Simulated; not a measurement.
**RbCl: the effect of functional**

Crystal: RbCl.

```
Rb Cl
1.0
     0.00000    3.22975    3.22975
     3.22975    0.00000    3.22975
     3.22975    3.22975    0.00000
Rb Cl
1 1
Cartesian
  0.0000 0.0000 0.0000
  3.2298 3.2298 3.2298
```

The cell isn't the ideal one: volume scaled by 0.96.

Alike in all runs:

| Quantity | Value |
| --- | --- |
| Program | unnamed code |
| Task | single point |
| Potentials or basis | all-electron LAPW, scalar-relativistic |
| Basis error allowed | 0.001 eV/atom |
| k mesh | 7 × 7 × 7 |
| Occupations | fermi-dirac, width 0.05 eV |
| Spin | no spin polarisation |

| functional | cutoff | gap on the mesh (eV) | pressure (GPa) |
| --- | --- | --- | --- |
| LDA | 133 eV (chosen from the basis error) | 4.72 | -0.8 |
| PBEsol | 133 eV (chosen from the basis error) | 5.01 | 0.7 |
| r2SCAN | 134 eV (chosen from the basis error) | ? | ? |

Question: What does the run with functional r2SCAN give?

Answer: gap on the mesh 5.79 eV; pressure 1.4 GPa.

Caveats: an odd mesh through Γ misses points on the zone boundary, where band edges often lie (some runs).

Runs at the PBE level aren't shown here.

Wall times with 2 atoms in the input: LDA single point, 3.9 s; PBEsol single point, 4.3 s; r2SCAN single point, 5.8 s. They ran on one thread of Arm Neoverse V1. Each time covers all that its run computed. The hosts were shared, so the times are rough. The program was a development build.
